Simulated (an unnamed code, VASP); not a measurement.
# Al36N37 (start site: N_i (6-fold void)): VASP beside the unnamed code, part 2 of 3

Aim: how closely do two programs agree when they are given the same cell, functional and k mesh? The cell is taken from a series of runs on this material, whose earlier steps may have relaxed, scaled, displaced or heated it; both programs get it as it stands.

VASP 6.6.1 and the unnamed code.

So far. Step 2 (VASP: single point, PBEsol, pair 1): The run ends at a pressure of 2.09 GPa, with forces up to 0.49 eV/Å.

**4. Comparison**

Known differences besides the potentials themselves: the cutoff is 420 eV in the unnamed code and 520 eV in VASP (PREC = Accurate, projectors in real space); the unnamed code makes its cores anew for this functional, VASP keeps those of its PBE data sets. Total energies have different zeros and are not compared.

Both answers:

| quantity | unnamed code | VASP | difference |
| --- | --- | --- | --- |
| gap on the k mesh (eV) | 0.041 | 0.041 | 0.000 |

Forces on 7 of the 73 atoms, those with the largest forces and the largest differences (eV/Å; atoms numbered as in POSCAR):

| atom | unnamed code x, y, z | VASP x, y, z |
| --- | --- | --- |
| Al12 | 0.134, -0.157, 0.102 | 0.131, -0.176, 0.093 |
| Al32 | 0.153, -0.016, 0.186 | 0.152, -0.007, 0.186 |
| Al35 | -0.052, 0.176, 0.010 | -0.055, 0.183, 0.022 |
| Al36 | -0.107, -0.028, -0.146 | -0.100, -0.043, -0.153 |
| N55 | -0.095, 0.078, -0.075 | -0.103, 0.079, -0.082 |
| N71 | 0.073, 0.026, -0.267 | 0.246, 0.092, -0.414 |
| N73 | -0.180, 0.029, 0.194 | -0.358, -0.031, 0.337 |

The forces differ by 23 meV/Å r.m.s., which is 36.3 % of the r.m.s. force of 0.063 eV/Å (both taken over all components). A gap on the mesh is an upper bound, since the band edges may lie between its points. VASP's last cycles still show a density residual of 2e-03, so its state may not be settled. The cell carries a charge of +1 e against a uniform background, so its pressure also hangs on how the neutralising background is counted, and in a defect's cell a gap may be the spacing between its levels.

**5. The unnamed code: single point, PBEsol, pair 2**

With cell and atoms fixed, the geometry can't cause a difference; cores, projectors, grids and the points listed under the comparison can.

The cell is taken from a series of runs on this material, whose earlier steps may have relaxed, scaled, displaced or heated it; both programs get it as it stands.

Input file input.yaml:

```yaml
crystal:
  checkpoint: "../qm2_M1.relax.run"
  host: checkpoint
total_charge: -2
basis:
  ecutwfc: 420
  xc_grid: 2
hamiltonian:
  xc: pbesol
  pseudopotentials: { kind: paw, paw: { folder: soft_1 }, xc_functional: pbe }
kpoints:
  mp_grid: { grid: [1, 1, 1], shift: [0.25, 0.25, 0.25] }
magnetization:
  spin_polarized: true
  initial_magnetization: 1
  spin_locking: { lock_magnetization: hard }
scf:
  occupations: { method: fermi_dirac, width: 0.01 }
  max_iter: 80
output:
  forces: true
  eigenvalues: true
  charged_corrections:
    epsilon: [4.49, 4.49, 4.72]
    static_epsilon: [8.15, 8.15, 9.65]
    defect_position: [0.768304, 0.717485, 0.095]
  eigenstates: { localisation: true }
  populations: true
  efg: {}
checkpoint:
  write: "../qm2_M1.pbesol.run"
  compress: false
  write_wavefunctions: false
  write_every: 100000
```

Launch:

```console
$ dft run input.yaml --threads 4 --pin off --max-ram 15073MiB --backend cpu --events-out ev --progress --plain --runs-dir out
```

Numbers of over 12 decimals in the logs are rounded to 6 here.

Output:

```text
[...]
Crystal: 73 atoms, lattice volume = 748.907 Å³
Basis set: ecut = 420 eV, 14685 PW (Γ), exchange–correlation on 128×128×144 points (8 copies of the dense FFT grid, shifted against one another)
Bands: 221, of which v1, the nominal top of the filled ones, is band 148 counted from 1 (147 counted from 0)
Symmetry: 1 space group operations
[...]
k-points: 1
[...]
Starting moments: Σ|m| = 1 μB on 2 of 73 sites
[...]
--- Löwdin populations: 73 sites ---
  site symbol       q [e]    m [muB]
     0     Al      1.9612    -0.0003
     1     Al      1.9563    -0.0001
     2      N      6.0059     0.0005
     3      N      6.0115     0.0055
     4     Al      1.9579    -0.0004
     5     Al      1.9660    -0.0003
     6      N      6.0111     0.0049
     7      N      6.0054    -0.0001
[...]
69     Al      1.9665    -0.0097
    70      N      5.9234     0.2153
    71      N      6.0067    -0.0003
    72      N      5.8802     0.6134
  spilling = 0.008163 (of n_electrons = 295.000000)
```

Elapsed: 38 s, on 4 threads of Arm Neoverse V1, shared host; peak memory 1.9 GiB.

**6. VASP: single point, PBEsol, pair 2**

The same cell, functional, mesh and smearing now go to VASP, with its own data sets.

Input file INCAR:

```
SYSTEM = Al36N37
PREC = Accurate
ENCUT = 520
EDIFF = 1E-06
NELM = 200
ISMEAR = -1
SIGMA = 0.01
LREAL = Auto
ALGO = Normal
GGA = PS
NELECT = 295
NBANDS = 200
ISPIN = 2
MAGMOM = -0 0 -0 -0 0 0 -0 -0 -0 0 -0 0 -0 -0 -0 0 -0 0 -0 -0 -0 -0 -0 0 0 -0 0 -0 0 -0 -0 0 -0 -0 0 0 0 0 0 -0 0 0 -0 0 0 -0 0 0.01 -0 -0 0 0 -0 0.07 0 -0 -0 -0 0 0 0 0 -0 0 0 0.02 -0 -0 -0 0.02 0.16 -0 0.43
LORBIT = 11
LWAVE = .FALSE.
LCHARG = .FALSE.
ISIF = 2
ISYM = 0
NUPDOWN = 1
LASPH = .TRUE.
GGA_COMPAT = .FALSE.
NCORE = 2
```

Input file POSCAR:

```
Al36N37
1.0
    9.3195655359      0.0000000860      0.0000000000
   -4.6597828424      8.0709804634      0.0000000000
    0.0000000000      0.0000000000      9.9564777190
Al N
36 37
Direct
    0.2171408919      0.1071487954      0.2471611105
    0.1146918847      0.2250176232      0.5038098962
    0.2227372545      0.1098884262      0.7492491311
    0.1158833272      0.2267484412      0.9998827115
    0.2250979023      0.4459834175      0.2516666041
    0.1146616713      0.5565885274      0.5037966783
    0.2290959280      0.4480212144      0.7554208970
    0.1158492585      0.5561541213      0.9999135930
    0.2171338247      0.7768042258      0.2471732338
    0.1068716015      0.8868687062      0.4936512151
    0.2227925625      0.7797661325      0.7492831947
    0.1101598716      0.8885364293      0.9963330473
    0.5578333039      0.1124518076      0.2477513531
    0.4430247544      0.2197824237      0.4975208641
    0.5553067306      0.1111567948      0.7511547007
    0.4434707505      0.2203074216      0.9981982739
    0.5571107405      0.4419478521      0.2509197521
    0.4461610474      0.5566063842      0.4985484046
    0.5567706545      0.4420831528      0.7444212729
    0.4795368222      0.5733456190      0.0047709473
    0.5569886882      0.7823631515      0.2512377938
    0.4429972156      0.8903283952      0.4976609877
    0.5566969910      0.7815617795      0.7444724716
    0.4434436411      0.8901984579      0.9982368883
    0.8966114848      0.1252513053      0.2582418705
    0.7787295160      0.2228820418      0.5058315815
    0.8900988387      0.1099803655      0.7517147150
    0.7807402423      0.2238818306      0.0008086373
    0.8966151165      0.4381814955      0.2581293794
    0.7793805094      0.5547593982      0.4922609478
    0.8901430886      0.4470087434      0.7517942825
    0.7729434554      0.5530430877      0.0066580634
    0.8651255293      0.7659269456      0.2322993233
    0.7793721372      0.8915653141      0.4921694432
    0.8890628950      0.7778919815      0.7406117067
    0.7731177024      0.8868933599      0.0063582244
    0.2205509601      0.1106693244      0.4379773575
    0.1142527641      0.2259964656      0.1913039743
    0.2225460741      0.1107582825      0.9395180492
    0.1147678340      0.2246108077      0.6935662210
    0.2232299570      0.4452870994      0.4427725506
    0.1143381541      0.5547229011      0.1912855907
    0.2334687446      0.4505562842      0.9442743554
    0.1147647031      0.5565872511      0.6935842626
    0.2205873846      0.7772598588      0.4380257966
    0.1018733897      0.8840222575      0.1867774535
    0.2225553856      0.7792388189      0.9395370976
    0.1133781900      0.8898795643      0.6834529392
    0.5580499280      0.1127617622      0.4388565001
    0.4408432596      0.2183832758      0.1897693508
    0.5567635414      0.1121379829      0.9413905715
    0.4432654104      0.2183682364      0.6861502723
    0.5531379057      0.4415965578      0.4420781334
    0.4428445562      0.5548279655      0.2002479436
    0.5517802239      0.4293036176      0.9285790120
    0.4475186024      0.5569844733      0.6880453885
    0.5530035486      0.7790393651      0.4423819130
    0.4407680879      0.8889650543      0.1897237599
    0.5517085868      0.7897581205      0.9287529025
    0.4433108068      0.8914086786      0.6862222694
    0.8947119222      0.1198953024      0.4478768863
    0.7804592003      0.2234112014      0.1910272897
    0.8917884798      0.1128483292      0.9418282213
    0.7781580327      0.2222931265      0.6949174441
    0.8946140032      0.4423191889      0.4477048901
    0.7800530327      0.5314494467      0.2109377841
    0.8918989031      0.4464875922      0.9419211923
    0.7792082923      0.5541699934      0.6837565541
    0.8856237435      0.7764351469      0.4348127220
    0.7802275189      0.9149908281      0.2117243937
    0.9025558200      0.7850301343      0.9235006887
    0.7791749828      0.8912941441      0.6838696277
    0.7008369404      0.6841905904      0.0770212500
```

Input file KPOINTS:

```
Points of the shifted mesh
1
Reciprocal
 0.2500000000  0.2500000000  0.2500000000 1
```

PAW data sets: Al and N (PBE family, release 64).

Launch:

```console
$ mpirun -np 8 vasp_std
```

Output:

```text
[banner, memory and clock lines left out]
running    8 mpi-ranks, on    1 nodes
[...]
[... a notice as in an earlier step ...]

 LDA part: xc-table for (Slater+PW92), standard interpolation
 POSCAR, INCAR and KPOINTS ok, starting setup
[...]
entering main loop
       N       E                     dE             d eps       ncg     rms          rms(c)
DAV:   1     0.126370172797E+04    0.12637E+04   -0.13807E+05   800   0.134E+03
DAV:   2    -0.497951643590E+03   -0.17617E+04   -0.16914E+04  1000   0.274E+02
DAV:   3    -0.631869574089E+03   -0.13392E+03   -0.13276E+03   960   0.788E+01
DAV:   4    -0.633947720945E+03   -0.20781E+01   -0.20710E+01   960   0.106E+01
DAV:   5    -0.633987014662E+03   -0.39294E-01   -0.39256E-01   968   0.141E+00BRMIX: very serious problems
 the old and the new charge density differ
 old charge density:   293.00000 new  295.00000
    0.508E+01
DAV:   6    -0.551249902471E+03    0.82737E+02   -0.32314E+02   928   0.334E+01    0.186E+01
DAV:   7    -0.550595843680E+03    0.65406E+00   -0.11697E+01   936   0.720E+00    0.123E+01
DAV:   8    -0.549919930437E+03    0.67591E+00   -0.13743E+00   944   0.318E+00    0.281E+00
DAV:   9    -0.549857709631E+03    0.62221E-01   -0.26348E-01   952   0.146E+00    0.116E+00
[...]
DAV:  15    -0.549868662328E+03   -0.26977E-05   -0.25484E-05   960   0.118E-02    0.191E-02
DAV:  16    -0.549868663828E+03   -0.15004E-05   -0.36995E-06   816   0.532E-03    0.701E-03
DAV:  17    -0.549868663592E+03    0.23566E-06   -0.17247E-06   584   0.403E-03
   1 F= -.54986866E+03 E0= -.54986866E+03  d E =-.366503E-12  mag=     1.0000
```

OUTCAR, selected parts (step 6):

```text
  FREE ENERGIE OF THE ION-ELECTRON SYSTEM (eV)
  ---------------------------------------------------
  free  energy   TOTEN  =      -549.8686635924 eV

  energy  without entropy=     -549.8686635924  energy(sigma->0) =     -549.86866359

 magnetization (x)
# of ion       s       p       d       tot
------------------------------------------
    1       -0.000  -0.000   0.000  -0.000
    2       -0.000   0.000   0.000  -0.000
    3       -0.000  -0.000   0.000  -0.000
    4       -0.000  -0.000   0.000  -0.000
    5        0.003   0.007   0.000   0.010
    6       -0.000   0.000   0.000   0.000
    7       -0.000  -0.000   0.000  -0.000
    8       -0.000  -0.000   0.000  -0.000
    9        0.000  -0.000   0.000  -0.000
   10        0.000   0.001   0.000   0.001
   11       -0.000  -0.000   0.000  -0.000
   12        0.000   0.002   0.000   0.002
   13       -0.000  -0.000   0.000  -0.000
[...]
--------------------------------------------------
tot          0.040   0.703   0.000   0.743
```

The run ends at a pressure of 8.58 GPa, with forces up to 0.24 eV/Å.

**7. Side by side**

What differs besides the data sets and the points named for the pairs above, as far as they apply: VASP starts from the moments at which the unnamed code ended; site moments are counted in spheres of each program's own size. Total energies have different zeros and are not compared.

Compared:

| quantity | unnamed code | VASP | difference |
| --- | --- | --- | --- |
| total moment, fixed by the input (μB) | 1.00 | 1.00 | 0.00 |
| moment on N73 (μB) | 0.43 | 0.43 | 0.00 |
| moment on N71 (μB) | 0.16 | 0.15 | +0.01 |
| moment on N54 (μB) | 0.07 | 0.07 | 0.00 |

Forces on 7 of the 73 atoms, those with the largest forces and the largest differences (eV/Å; atoms numbered as in POSCAR):

| atom | unnamed code x, y, z | VASP x, y, z |
| --- | --- | --- |
| Al25 | 0.020, 0.152, 0.041 | 0.024, 0.167, 0.045 |
| Al29 | 0.137, -0.052, 0.041 | 0.156, -0.064, 0.042 |
| Al32 | 0.127, -0.106, -0.026 | 0.148, -0.122, -0.036 |
| Al35 | -0.036, -0.020, -0.122 | -0.036, -0.020, -0.122 |
| Al36 | -0.029, 0.158, -0.033 | -0.032, 0.180, -0.042 |
| N71 | -0.094, -0.054, 0.052 | -0.099, -0.057, 0.056 |
| N73 | -0.034, -0.004, 0.196 | -0.043, -0.009, 0.231 |

The forces differ by 5.0 meV/Å r.m.s., which is 12.5 % of the r.m.s. force of 0.040 eV/Å (both taken over all components). The cell carries a charge of -2 e against a uniform background, so its pressure also hangs on how the neutralising background is counted, and in a defect's cell a gap may be the spacing between its levels.

**8. The unnamed code: single point, PBEsol, pair 3**

A single point takes one fixed geometry, so differences don't come from the geometry; what else differs is listed under the comparison.

The cell is taken from a series of runs on this material, whose earlier steps may have relaxed, scaled, displaced or heated it; both programs get it as it stands.

input.yaml, the sections that differ from step 5:

```yaml
crystal:
  checkpoint: "../qm1_M2.relax.run"
  host: checkpoint
total_charge: -1
magnetization:
  spin_polarized: true
  initial_magnetization: 2
  spin_locking: { lock_magnetization: hard }
output:
  forces: true
  eigenvalues: true
  charged_corrections:
    epsilon: [4.49, 4.49, 4.72]
    static_epsilon: [8.15, 8.15, 9.65]
    defect_position: [0.768304, 0.717485, 0.095]
  eigenstates: { localisation: true }
  populations: true
  efg: {}
  band_densities: [{ bands: [v1, v1] }, { bands: [c1, c1] }]
  write_density: true
  write_potential: true
  volumetric_format: npy
  elf: true
checkpoint:
  write: "../qm1_M2.pbesol.run"
  compress: false
  write_wavefunctions: false
  write_every: 100000
# basis, hamiltonian, kpoints, scf: as in step 5
```

Launch:

```console
$ dft run input.yaml --threads 4 --pin off --max-ram 15073MiB --backend cpu --events-out ev --progress --plain --runs-dir out
```

Output:

```text
[...]
Crystal: 73 atoms, lattice volume = 748.907 Å³
Basis set: ecut = 420 eV, 14685 PW (Γ), exchange–correlation on 128×128×144 points (8 copies of the dense FFT grid, shifted against one another)
Bands: 221, of which v1, the nominal top of the filled ones, is band 147 counted from 1 (146 counted from 0)
Symmetry: 1 space group operations
[...]
k-points: 1
[...]
Starting moments: Σ|m| = 2 μB on 1 of 73 sites
[...]
4     Al      1.9489    -0.0002
     5     Al      1.9505    -0.0004
     6      N      6.0047     0.0082
     7      N      5.9990     0.0014
[...]
69     Al      1.9543    -0.0126
    70      N      5.9453     0.1695
    71      N      6.0017    -0.0001
    72      N      5.6390     1.2023
  spilling = 0.007967 (of n_electrons = 294.000000)
--- Band densities, each state counted as filled ---
  window                                       electrons  max residual (eV)  cut levels
  bands: [v1, v1]                    1.000000 + 1.000000             7.5e-5           0
  bands: [c1, c1]                    1.000000 + 1.000000             8.5e-5           0
```

It took 39 s on 4 threads of Arm Neoverse V1, shared host; peak memory 1.9 GiB.

[end of part 2 of 3]

[Lines on the potential files, build, host, timing and source positions are cut from VASP's logs without a mark.]

[Logs are printed without paths, hosts, clocks, repeated set-up lines and the standing remarks that a program may print on its own settings, such as how far it seeks lower states.]

[Hosts, paths, dates, database ids (printed as entryN), source tags and the programs' standing remarks are cut or masked in the printed files.]

[VASP runs that did not converge can be left out without a line of their own.]
